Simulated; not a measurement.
Telling polymorphs of RbPH2O4 apart by ²H

All values are calculated (DFT, PBE, plane waves and PAW, scalar-relativistic, 420 eV cutoff), not measured. Q(²H) = 2.858 mb, I = 1. The cells come from the Materials Project (computed, not necessarily observed phases), with the atoms as given. Forces reach 0.2 eV/Å in them. Spin–orbit coupling is left out.

Q: Rank the structures by their largest ²H |C_Q|, smallest first.
A.
RbPH2O4
Space group P2_1/c (No. 14); a = 8.3610, b = 6.5338, c = 9.4238 Å, β = 112.56°.

```csv
site,Wyckoff,site symmetry,x,y,z
Rb,4e,1,0.7428,0.2370,0.2209
H5,4e,1,0.9386,0.9226,0.0376
H9,4e,1,0.6157,0.7836,0.1603
P,4e,1,0.2680,0.2911,0.0137
O17,4e,1,0.5808,0.7526,0.0453
O21,4e,1,0.8765,0.9182,0.5955
O25,4e,1,0.6411,0.6423,0.8204
O29,4e,1,0.8140,0.5580,0.4856
```
B.
RbPH2O4
Space group I-42d (No. 122); a = 7.6300, c = 7.4806 Å.

| site | Wyckoff | site symmetry | x | y | z |
| --- | --- | --- | --- | --- | --- |
| Rb | 4b | -4.. | 0.0000 | 0.0000 | 0.5000 |
| H | 8d | .2. | 0.3651 | 0.2500 | 0.6250 |
| P | 4a | -4.. | 0.0000 | 0.0000 | 0.0000 |
| O | 16e | 1 | 0.8594 | 0.9082 | 0.1181 |
C.
RbPH2O4
```cif
data_RbPH2O4
_symmetry_space_group_name_H-M 'P2_1/m'
_symmetry_Int_Tables_number 11
_cell_length_a 4.9017
_cell_length_b 6.2169
_cell_length_c 7.5463
_cell_angle_alpha 90.000
_cell_angle_beta 108.141
_cell_angle_gamma 90.000
loop_
_atom_site_label
_atom_site_type_symbol
_atom_site_symmetry_multiplicity
_atom_site_Wyckoff_symbol
_atom_site_fract_x
_atom_site_fract_y
_atom_site_fract_z
Rb Rb 2 e 0.7908 0.7500 0.7428
H3 H 2 e 0.8213 0.2500 0.6188
H5 H 2 b 0.5000 0.0000 0.0000
P P 2 e 0.2963 0.2500 0.7525
O9 O 2 e 0.0053 0.2500 0.5829
O11 O 2 e 0.5377 0.2500 0.6662
O13 O 4 f 0.2907 0.0448 0.8703
```

A: B (0.036 MHz), C (0.163 MHz), A (0.285 MHz).

Cost: 3 timed runs behind this (inputs of 16 to 32 atoms) took 13 s to 2 min of wall time each, on one thread of Arm Neoverse V1 or Intel Xeon 6975P-C (Granite Rapids). Launch command: `dft run input.yaml --threads 1 --pin off --max-ram 2560MiB --backend cpu --events-out ev --progress --plain --runs-dir out`. The hosts were shared with other jobs. The program was a development build.
